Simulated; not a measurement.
**Ga5CuSe8: properties at the relaxed cell**

Aim: for Ga5CuSe8, see how the gap depends on the functional.

Computed with an electronic-structure code (DFT PBE, scalar-relativistic, plane waves, PAW, unless a step's input says otherwise).

### 1 The structure to begin with

The structure is tetragonal, space group P-42m (No. 111). The conventional cell has a = 5.535 Å, b = 5.535 Å, c = 11.312 Å, α = 90.00°, β = 90.00°, γ = 90.00°. Ga (site symmetry 2) has 4 Se at 2.43 to 2.51 Å as nearest neighbours. Around Ga (site symmetry -42m) lie 4 Se at 2.46 Å. Cu (site symmetry -42m) has 4 Se at 2.43 Å as nearest neighbours. Around Se (site symmetry m) lie 3 Ga at 2.46 to 2.51 Å. Se (site symmetry m) has 2 Ga at 2.43 Å and 1 Cu at 2.43 Å as nearest neighbours.

Structure file:

```
CELL_PARAMETERS angstrom
5.53455 0.00000 0.00000
0.00000 5.53455 0.00000
0.00000 0.00000 11.31158
ATOMIC_POSITIONS crystal
Ga 0.00000 0.50000 0.25477
Ga 0.50000 0.00000 0.74523
Ga 0.00000 0.50000 0.74523
Ga 0.50000 0.00000 0.25477
Ga 0.00000 0.00000 0.00000
Cu 0.50000 0.50000 0.50000
Se 0.26609 0.26609 0.11591
Se 0.73391 0.73391 0.11591
Se 0.26609 0.73391 0.88409
Se 0.73391 0.26609 0.88409
Se 0.24045 0.24045 0.61848
Se 0.75955 0.75955 0.61848
Se 0.24045 0.75955 0.38152
Se 0.75955 0.24045 0.38152
```

It goes back to an entry of the Materials Project, which need not be the stable form.

This cell was relaxed beforehand with the same method: volume 24.75 Å³/atom, gap on the mesh 0.35 eV.

### 2 The same geometry with r2SCAN

input.yaml

```yaml
crystal:
  lattice:
    - [5.5345495615, 0.0, 0.0]
    - [0.0, 5.5345495615, 0.0]
    - [0.0, 0.0, 11.3115847861]
  atoms:
    - { symbol: Ga, position: [0.0, 0.5, 0.2547719558] }
    - { symbol: Ga, position: [0.5, 0.0, 0.7452280442] }
    - { symbol: Ga, position: [0.0, 0.5, 0.7452280442] }
    - { symbol: Ga, position: [0.5, 0.0, 0.2547719558] }
    - { symbol: Ga, position: [0.0, 0.0, 0.0] }
    - { symbol: Cu, position: [0.5, 0.5, 0.5] }
    - { symbol: Se, position: [0.2660931828, 0.2660931828, 0.1159096173] }
    - { symbol: Se, position: [0.7339068172, 0.7339068172, 0.1159096173] }
    - { symbol: Se, position: [0.2660931828, 0.7339068172, 0.8840903827] }
    - { symbol: Se, position: [0.7339068172, 0.2660931828, 0.8840903827] }
    - { symbol: Se, position: [0.2404485853, 0.2404485853, 0.6184766928] }
    - { symbol: Se, position: [0.7595514147, 0.7595514147, 0.6184766928] }
    - { symbol: Se, position: [0.2404485853, 0.7595514147, 0.3815233072] }
    - { symbol: Se, position: [0.7595514147, 0.2404485853, 0.3815233072] }
basis:
  ecutwfc: 500
kpoints:
  mp_grid: { grid: [8, 8, 4] }
  band_path:
    path:
      - [[0.0, 0.0, 0.0], [0.0, 0.5, 0.0], [0.5, 0.5, 0.0], [0.0, 0.0, 0.0], [0.0, 0.0, 0.5], [0.0, 0.5, 0.5], [0.5, 0.5, 0.5], [0.0, 0.0, 0.5]]
      - [[0.0, 0.5, 0.0], [0.0, 0.5, 0.5]]
      - [[0.5, 0.5, 0.0], [0.5, 0.5, 0.5]]
    npoints: 10
hamiltonian:
  xc: r2scan
scf:
  occupations: { method: gaussian, width: 0.02 }
  n_extra_bands: 35
output:
  forces: true
  stress: true
  eigenvalues: true
  populations: true
  dos: { projected: true, de: 0.02, nscf_kmesh: { grid: [12, 12, 6] } }
  bader: false
  write_density: true
  write_potential: true
  elf: true
  volumetric_format: npy
```

Command:

```bash
$ dft run input.yaml --threads 8 --pin off --max-ram 22528MiB --backend cpu --events-out ev --progress --plain --runs-dir out
```

Output:

```text
Warning: RAYON_NUM_THREADS=8 ignored (pool sized by the plan → 8); use --threads N
scf.n_extra_bands = 35 over 106 filled bands (N_el = 212.0): the run solves 141 bands
Engine: dft, x86_64-unknown-linux-gnu
Pseudopotentials: kind: paw
Pseudopotential: Ga, paw, valence charge 13, recommended cutoff 500 eV (meta_gga), Ga.paw
Pseudopotential: Cu, paw, valence charge 19, recommended cutoff 500 eV (meta_gga), Cu.paw
Pseudopotential: Se, paw, valence charge 16, recommended cutoff 500 eV (meta_gga), Se.paw
Functional definition: r2SCAN
  parameter k0 = 0.174
  parameter k1 = 0.065
  parameter a1 = 4.9479
  exchange = r2scan_x(k0 = k0, k1 = k1, a1 = a1)
  correlation = r2scan_c
Crystal: 14 atoms, lattice volume = 346.488 Å³
Basis set: ecut = 500 eV, 8773 PW (Γ), exchange–correlation on 180×180×360 points (64 copies of the dense FFT grid, shifted against one another)
Bands: 141, of which v1, the nominal top of the filled ones, is band 106 counted from 1 (105 counted from 0)
Symmetry: 8 space group operations
Space group: P-42m (ITA 111), of the structure as read, at distance tolerance 7.0e-5 Å
k-points: 45 of 256 (time reversal used)
Non-local potential: Ga, projectors of the file, l = 0: 2, l = 1: 2, l = 2: 3, l = 3: 1
Non-local potential: Cu, projectors of the file, l = 0: 3, l = 1: 2, l = 2: 3, l = 3: 1
Non-local potential: Se, projectors of the file, l = 0: 2, l = 1: 2, l = 2: 3, l = 3: 1
PAW form: soft (Blöchl's): semilocal exchange-correlation on the pseudo side does not see the compensation charge
PAW frozen core: Ga, regenerated for the run's functional (the file was generated under x = pbe(κ = 0.804, μ = 0.2195149727645171), c = pbe(β = 0.06672455060314922))
PAW frozen core: Cu, regenerated for the run's functional (the file was generated under x = pbe(κ = 0.804, μ = 0.2195149727645171), c = pbe(β = 0.06672455060314922))
PAW frozen core: Se, regenerated for the run's functional (the file was generated under x = pbe(κ = 0.804, μ = 0.2195149727645171), c = pbe(β = 0.06672455060314922))
PAW one-centre angular grid: Ga, 590 points (default); XC on 160 Gauss nodes
PAW one-centre angular grid: Cu, 590 points (default); XC on 160 Gauss nodes
PAW one-centre angular grid: Se, 590 points (default); XC on 160 Gauss nodes
Initial density: superposition of atomic densities (neutral atoms: chi_scale 0, normalization atom), corrected by the library's trained network
Initial wavefunctions: pseudopotential atomic-orbital guess
Functional: x = r2scan, c = r2scan; τ floored in thin density (d = 2e-4 eV/Å³)
SCF iter   1: F=—  HF=-69416.835468 eV  |F-HF|=—  |Δ(HF+E_count)|=         —  Δρ=1.43e-2  dr2=5.60e-1  dr2_τ=2.92e-2  ethr=1.77e-3  ⟨swp⟩=6.0  Hψ=23595  notcnv=0  defer=139
preconditioner: auto → Resta (q_TF=auto, 2.514 Å⁻¹)  ε∞=2.9  [insulator: Δε(μ)=0.878 eV  Ē_g=15.969 eV  σ=0.020 eV  W_gap=1.00  n_scr=84 (ndim 8)  ℏωp=22.2 eV  f_vac=0.103  D(μ)=0.00/eV (n_scr^D=0)  ε∞_Penn≈2.9]
SCF iter   2: F=—  HF=-69416.910204 eV  |F-HF|=—  |Δ(HF+E_count)|=   7.47e-2  Δρ=1.58e-2  dr2=6.57e-1  dr2_τ=3.30e-3  ethr=2.64e-4  ⟨swp⟩=2.1  Hψ=12386  notcnv=0  defer=1299
SCF iter   3: F=—  HF=-69416.809742 eV  |F-HF|=—  |Δ(HF+E_count)|=   1.00e-1  Δρ=4.93e-3  dr2=6.59e-2  dr2_τ=2.45e-4  ethr=2.64e-4  ⟨swp⟩=2.0  Hψ=12378  notcnv=0  defer=1299
SCF iter   4: F=—  HF=-69416.803552 eV  |F-HF|=—  |Δ(HF+E_count)|=   6.19e-3  Δρ=1.33e-3  dr2=3.74e-3  dr2_τ=5.54e-5  ethr=3.11e-5  ⟨swp⟩=2.0  Hψ=7753  notcnv=0  defer=1299
SCF iter   5: F=—  HF=-69416.803637 eV  |F-HF|=—  |Δ(HF+E_count)|=   8.46e-5  Δρ=4.82e-4  dr2=6.38e-4  dr2_τ=5.86e-6  ethr=1.76e-6  ⟨swp⟩=2.2  Hψ=6620  notcnv=0  defer=1299
SCF iter   6: F=—  HF=-69416.803751 eV  |F-HF|=—  |Δ(HF+E_count)|=   1.15e-4  Δρ=2.32e-4  dr2=1.47e-4  dr2_τ=1.32e-6  ethr=3.01e-7  ⟨swp⟩=2.0  Hψ=6063  notcnv=0  defer=1299
SCF iter   7: F=—  HF=-69416.803769 eV  |F-HF|=—  |Δ(HF+E_count)|=   1.75e-5  Δρ=2.33e-5  dr2=3.06e-6  dr2_τ=7.46e-8  ethr=6.95e-8  ⟨swp⟩=2.0  Hψ=6105  notcnv=0  defer=1299
SCF iter   8: F=—  HF=-69416.803722 eV  |F-HF|=—  |Δ(HF+E_count)|=   4.65e-5  Δρ=2.21e-5  dr2=1.47e-6  dr2_τ=1.88e-8  ethr=1.44e-9  ⟨swp⟩=2.0  Hψ=9664  notcnv=0  defer=1299
SCF iter   9: F=—  HF=-69416.803723 eV  |F-HF|=—  |Δ(HF+E_count)|=   2.34e-7  Δρ=7.83e-6  dr2=3.91e-7  dr2_τ=4.89e-9  ethr=6.95e-10  ⟨swp⟩=3.0  Hψ=9672  notcnv=0  defer=1299
SCF iter  10: F=-69416.803723 eV  HF=-69416.803723 eV  |F-HF|=1.48e-8  |Δ(HF+E_count)|=   1.50e-9  Δρ=1.83e-6  dr2=1.10e-8  dr2_τ=4.62e-10  ethr=4.72e-11  ⟨swp⟩=12.7  Hψ=49000  notcnv=0
SCF 1 converged in 10 iterations: F = -69416.803723 eV  dr2 = 1.10e-8
NSCF: frozen V_eff on 93 k-points
NSCF: frozen V_eff on 112 k-points
SCF converged after 10 iterations
Free energy (F): -69416.803723 eV
Harris-Foulkes:  -69416.803723 eV  (|F-HF|=1.48e-8)
Internal energy: -69416.803723 eV  (E = F + TS)
E sigma→0 (E₀):  -69416.803723 eV
Fermi energy:    7.404545 eV
--- Per-component energies (eV) ---
  E_band       = -4237.444391
  E_kinetic    = 1815.307714
  E_local      = -36940.666088  (includes V_loc(G=0)·N_el)
  E_nonlocal   = -2213.724093
  E_hartree    = 17644.078964
  E_xc         = -1173.729061
  E_vxc        = -1256.182891  (∫ρ·V_xc dr)
  E_paw        = -27116.850171  (= ΣΔE_a)
  E_vpaw       = -995.635881  (= ΣTr[D̂ρ^β])
  E_aug_tail   = -0.001723  (compensation charges beyond the density's cutoff)
  E_vtau       = 65.316376  (kinetic-family band-sum trace: ∫τ·v_τ [+ j·A + Jᵃ·Aᵃ] dr)
  E_ewald      = -21413.534646
  E_core_change = -17.684619  (= ΣΔE_core)
  E_smearing   = -0.000000  (= −TS)
  E_closure    = -0.000000  (closes the sum)
  Σ components = -69416.803723   (vs F -69416.803723, Δ=0.00e0)
--- Forces (eV/Å), atoms counted from 1 ---
  atom   1  Ga     0.00000000    -0.00000000     0.07706844
  atom   2  Ga     0.00000000     0.00000000    -0.07706844
  atom   3  Ga     0.00000000     0.00000000    -0.07706844
  atom   4  Ga     0.00000000    -0.00000000     0.07706844
  atom   5  Ga     0.00000000     0.00000000     0.00000000
  atom   6  Cu     0.00000000     0.00000000     0.00000000
  atom   7  Se    -0.15705166    -0.15705166     0.12331109
  atom   8  Se     0.15705166     0.15705166     0.12331109
  atom   9  Se    -0.15705166     0.15705166    -0.12331109
  atom  10  Se     0.15705166    -0.15705166    -0.12331109
  atom  11  Se     0.07390035     0.07390035     0.26664587
  atom  12  Se    -0.07390035    -0.07390035     0.26664587
  atom  13  Se     0.07390035    -0.07390035    -0.26664587
  atom  14  Se    -0.07390035     0.07390035    -0.26664587
  max |Σ_I F_I| component: 1.67e-16 eV/Å
--- Stress (GPa, compression-positive) ---
       -2.279414       0.000000       0.000000
        0.000000      -2.279414       0.000000
        0.000000       0.000000      -2.391394
  P = ⅓ Tr σ = -2.3167 GPa (-23.167 kbar)
--- Band table (eV; the first three rows and the last of 45) ---
  k-point 0: bands = ["-107.8583", "-63.7367", "-63.7367", "-63.6590", "-41.7828", "-41.7826", "-41.7823", "-41.7823", "-41.7807", "-41.7806", "-41.7806", "-41.7804", "-41.7155", "-41.7155", "-41.7151", "-41.7151", "-41.6998", "-41.6997", "-41.6997", "-41.6994", "-41.6815", "-41.6810", "-41.6809", "-41.6809", "-41.2420", "-41.2416", "-41.2416", "-41.2415", "-41.2397", "-41.2397", "-41.2392", "-41.2392", "-41.1394", "-41.1394", "-41.1393", "-41.1392", "-41.1058", "-41.1054", "-41.1054", "-41.1053", "-41.0835", "-41.0835", "-41.0830", "-41.0830", "-9.1372", "-9.1134", "-9.1134", "-8.9800", "-8.9578", "-8.8671", "-8.8491", "-8.8491", "-8.8353", "-8.8183", "-8.8183", "-8.7271", "-8.7271", "-8.7140", "-8.7140", "-8.6842", "-8.6838", "-8.6780", "-8.6742", "-8.6553", "-8.6551", "-8.6464", "-8.6461", "-8.6311", "-8.6311", "-7.7932", "-7.1399", "-6.6257", "-6.1756", "-6.1756", "-5.9797", "-5.6802", "-5.6802", "-0.4451", "-0.3298", "-0.2004", "1.4406", "1.7043", "2.2715", "2.9644", "2.9644", "3.1129", "3.3462", "3.3526", "3.7818", "3.7818", "3.8967", "3.9406", "3.9406", "4.2979", "4.2979", "4.5188", "5.1394", "5.1394", "5.3653", "5.3887", "5.3887", "5.6055", "5.8210", "6.6993", "6.9752", "6.9752", "7.7285", "8.4840", "8.7018", "9.0834", "9.2560", "9.2560", "9.5002", "9.6538", "10.4571", "11.1290", "11.3592", "11.5594", "11.5594", "11.9807", "11.9807", "13.1681", "13.2026", "13.5883", "13.5883", "13.7506", "14.0235", "14.0235", "14.3679", "14.8057", "14.8145", "15.8875", "15.8875", "15.9822", "16.5381", "16.8155", "17.4000", "18.0170", "18.1545", "18.8191", "18.8191"]
[... 3 lines left out ...]
--- Löwdin populations: 14 sites ---
  site symbol       q [e]
     0     Ga     12.7532
     1     Ga     12.7532
     2     Ga     12.7532
     3     Ga     12.7532
     4     Ga     12.7501
     5     Cu     18.3959
     6     Se     16.0972
     7     Se     16.0972
     8     Se     16.0972
     9     Se     16.0972
    10     Se     16.2264
    11     Se     16.2264
    12     Se     16.2264
    13     Se     16.2264
  spilling = 0.002580 (of n_electrons = 212.000000)
```

Wall time 2.1 min (8 threads of Intel Xeon 6975P-C (Granite Rapids), shared host); peak memory 7.1 GiB.

By site:

```csv
atom,Löwdin electrons
Ga1,12.75
Ga2,12.75
Ga3,12.75
Ga4,12.75
Ga5,12.75
Cu6,18.40
Se7,16.10
Se8,16.10
Se9,16.10
Se10,16.10
Se11,16.23
Se12,16.23
Se13,16.23
Se14,16.23
```

The Löwdin counts miss 0.55 of the 212 electrons, which the atomic orbitals do not span, so they are no charges.

bands.tsv at the labelled points (eV, zero at the valence-band top; the bands nearest the gap):

| point | band 103 | band 104 | band 105 | band 106 | band 107 | band 108 | band 109 | band 110 |
| --- | --- | --- | --- | --- | --- | --- | --- | --- |
| Γ | -1.26 | -0.38 | -0.10 | -0.10 | 0.65 | 1.40 | 1.62 | 2.00 |
| X | -0.91 | -0.67 | -0.58 | -0.51 | 2.10 | 2.55 | 2.57 | 2.72 |
| M | -0.87 | -0.55 | -0.05 | -0.05 | 0.92 | 0.92 | 1.40 | 2.41 |
| Γ | -1.26 | -0.38 | -0.10 | -0.10 | 0.65 | 1.40 | 1.62 | 2.00 |
| Z | -1.09 | -0.82 | -0.18 | -0.18 | 1.43 | 1.61 | 1.75 | 2.00 |
| R | -0.93 | -0.78 | -0.60 | -0.53 | 2.32 | 2.72 | 2.73 | 2.73 |
| A | -1.06 | -0.72 | 0.00 | 0.00 | 1.64 | 1.64 | 1.67 | 1.78 |
| Z | -1.09 | -0.82 | -0.18 | -0.18 | 1.43 | 1.61 | 1.75 | 2.00 |
| X | -0.91 | -0.67 | -0.58 | -0.51 | 2.10 | 2.55 | 2.57 | 2.72 |
| R | -0.93 | -0.78 | -0.60 | -0.53 | 2.32 | 2.72 | 2.73 | 2.73 |
| M | -0.87 | -0.55 | -0.05 | -0.05 | 0.92 | 0.92 | 1.40 | 2.41 |
| A | -1.06 | -0.72 | 0.00 | 0.00 | 1.64 | 1.64 | 1.67 | 1.78 |

Highest filled and lowest empty level along the path:

```
distance (1/Å)  highest filled (eV)  lowest empty (eV)
          0.00                -0.10               0.65
          0.23                -0.30               1.50
          0.45                -0.51               2.03
          0.68                -0.45               2.10
          0.91                -0.17               1.52
          1.14                -0.05               0.92
          1.46                -0.06               1.60
          1.78                -0.10               1.11
          1.99                -0.11               0.72
          2.10                -0.15               1.10
          2.22                -0.18               1.43
          2.44                -0.22               1.75
          2.67                -0.46               2.21
          2.90                -0.49               2.21
          3.12                -0.18               1.75
          3.35                 0.00               1.64
          3.67                -0.06               1.49
          3.99                -0.17               1.59
          4.18                -0.51               2.11
          4.29                -0.52               2.20
          4.40                -0.53               2.31
          4.49                -0.04               0.96
          4.60                -0.01               1.26
          4.71                 0.00               1.64
```

Counts of states by energy window (eV from the valence-band top), total and by projection:

```csv
from,to,total,Ga 4s,Ga 4p,Cu 3d,Se 4p
-7,-6,4.15,1.59,0.21,0.02,1.95
-6,-5,1.93,0.53,0.09,0.02,1.01
-5,-4,7.38,0.11,1.80,0.10,4.98
-4,-3,12.05,0.15,2.06,0.66,8.77
-3,-2,12.39,0.08,1.13,1.82,8.97
-2,-1,8.83,0.08,0.38,3.34,4.79
-1,0,7.11,0.09,0.21,3.79,2.81
0,1,0.05,0.01,0.00,0.01,0.02
1,2,3.58,1.27,0.42,0.04,1.40
2,3,7.36,2.11,1.53,0.05,2.70
3,4,3.92,0.23,1.98,0.01,0.81
4,5,9.71,0.23,5.15,0.02,1.93
5,6,9.66,0.14,5.10,0.02,1.91
```

Below -7 eV lie 158 or so more states.

Density in a lattice plane of the grid's cell (edges 5.53 and 11.31 Å, at 0.500 of the third edge), which holds Ga and Cu.

Values in e/Å³, 12 rows by 6 columns:
```
 0.03  0.12  0.15  0.05  0.15  0.12
 0.32  0.21  0.12  0.04  0.12  0.21
46.90  0.42  0.05  0.01  0.05  0.42
 0.47  0.22  0.10  0.02  0.10  0.22
 0.04  0.10  0.19  0.49  0.19  0.10
 0.01  0.05  0.57 63.94  0.57  0.05
 0.04  0.10  0.19  0.49  0.19  0.10
 0.47  0.22  0.10  0.02  0.10  0.22
46.90  0.42  0.05  0.01  0.05  0.42
 0.32  0.21  0.12  0.04  0.12  0.21
 0.03  0.12  0.15  0.05  0.15  0.12
 0.05  0.04  0.05  0.04  0.05  0.04
```
Columns run along the first of these edges and rows up along the second, over one cell in 6 and 12 even steps from the bottom left corner. Atoms in the plane (fractional): Ga at (0.00, 0.25), Ga at (0.00, 0.75), Cu at (0.50, 0.50).

ELF in the same plane.

Ten even steps from '0' (0.01) to '9' (0.91):
```
003441014430
026773037762
235662026653
122310001322
202200000220
123420002432
235542024553
013531113531
001212321210
000114941100
001212321210
013531113531
235542024553
123420002432
202200000220
122310001322
235662026653
026773037762
003441014430
000000000000
```
Columns run along the first of these edges and rows up along the second, over one cell in 12 and 20 even steps from the bottom left corner. Atoms in the plane (fractional): Ga at (0.00, 0.25), Ga at (0.00, 0.75), Cu at (0.50, 0.50).

Both are smooth fields of the valence electrons: close to the nuclei they are not physical.

The highest ELF values outside the cores: 0.89 beside Se, off the lines to its neighbours, 0.9 Å from Se; 0.83 in the shell around Se, 0.8 Å from Se; 0.82 on the Se–Ga line, 1.0 Å from Se.

(Continued in part 2 of 2.)
